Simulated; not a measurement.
## Stress against strain in SnS

```xyz
2
Lattice="0.0000 2.9000 2.9000 2.9000 0.0000 2.9000 2.9000 2.9000 0.0000" Properties=species:S:1:pos:R:3 pbc="T T T"
Sn    2.9000    2.9000    2.9000
S     0.0000    0.0000    0.0000
```

Atoms are numbered in the order listed.

The cell is COD entry 1537798, as deposited and not checked against the literature; nothing was relaxed.

No spin–orbit coupling, which matters for the heavy atoms here.

These are results of DFT, PBEsol, all-electron LAPW, scalar-relativistic, not measurements.

Settings: a Γ-centred 9×9×9 k mesh, Fermi–Dirac smearing of 0.03 eV, basis error target 0.5 meV/atom, no spin polarisation.

The strain is applied along the Cartesian axes of the cell as listed (γ is the engineering shear, twice εxy = εyz = εzx). Fractional coordinates are held (clamped ions).

σ is the change of stress from the unstrained cell, whose pressure is -1.68 GPa (positive in compression); in σ tension is positive, so slopes are stress–strain coefficients at that pressure.

Only quantities that a quadratic follows smoothly over the whole series are listed; rougher ones are left out.

```
      γ  σxy (GPa)
-0.0300      -0.58
-0.0200      -0.39
-0.0100      -0.20
 0.0000       0.00
 0.0200       0.42
 0.0300       0.64
```

(1) Fit the series and read off the stiffness at zero strain.

(2) One run, at γ = 0.0100, is withheld. Predict its row.

Results:

(1) Least-squares fits y = p0 + p1 x + p2 x² to the rows give σxy (GPa): p1 = 20.3, p2 = 33. So C44 (clamped ions) = 20 GPa.

(2) The fits give 0.21; the run gave 0.21.

Run times: 7 timed runs behind this (inputs of 2 atoms) took 15 to 24 s of wall time each (median 22 s), on one thread of Arm Neoverse V1 or Intel Xeon Platinum 8175M (Skylake/Cascade Lake). Launch command: `dft run input.yaml --threads 1 --pin off --max-ram 3072MiB --backend cpu --events-out ev --progress --plain --runs-dir out`. The hosts were shared, so the times are rough. The program was a development build.
